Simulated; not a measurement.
# ScAs under changes of volume

One of the cells (20.391 Å³/atom); the others are scaled copies at fixed shape and fractional positions:

```xyz
2
Lattice="0.0000 2.7320 2.7320 2.7320 0.0000 2.7320 2.7320 2.7320 0.0000" Properties=species:S:1:pos:R:3 pbc="T T T"
As    2.7320    2.7320    2.7320
Sc    0.0000    0.0000    0.0000
```

* Program: an electronic-structure code
* Functional: PBE
* Potentials or basis: all-electron LAPW, scalar-relativistic
* Cutoff: 253 eV (chosen from the basis error)
* Basis error allowed: 0.0005 eV/atom
* k mesh: 8 × 8 × 8
* Occupations: fermi-dirac, width 0.05 eV
* Spin: no spin polarisation

```tsv
volume (Å³/atom)	energy over the lowest point (meV/atom)	pressure (GPa)
19.168	30.52	7.2
19.576	15.06	4.9
19.983	?	?
20.391	0.29	1.0
20.799	0.00	-0.7
21.207	3.84	-2.3
21.615	11.45	-3.7
```

**Question.** What does the run at 19.983 Å³/atom give?

**Answer.** Energy over the lowest point 5.15 meV/atom; pressure 2.9 GPa.

Worked out: A Birch-Murnaghan fit of order 3 (a polynomial in V^(-2/3)) to the other rows has its minimum at 20.62 Å³/atom with B0 = V·E''(V) = 86 GPa and B' = 3.9. It gives 5.17 meV/atom at 19.983 Å³/atom, against the run's 5.15, and -dE/dV = 2.9 GPa, against 2.9.

Energies are extrapolated to zero smearing.

The runs don't all hold the same shells in valence.

Run times: 7 timed runs behind this (PBE single point; inputs of 2 atoms) took 3.6 to 4.6 s of wall time each (median 4.2 s), on one thread of Intel Xeon 6975P-C (Granite Rapids). Launch command: `dft run input.yaml --threads 1 --pin off --max-ram 2560MiB --backend cpu --events-out ev --progress --plain --runs-dir out`. The hosts were shared, and the program was a development build.
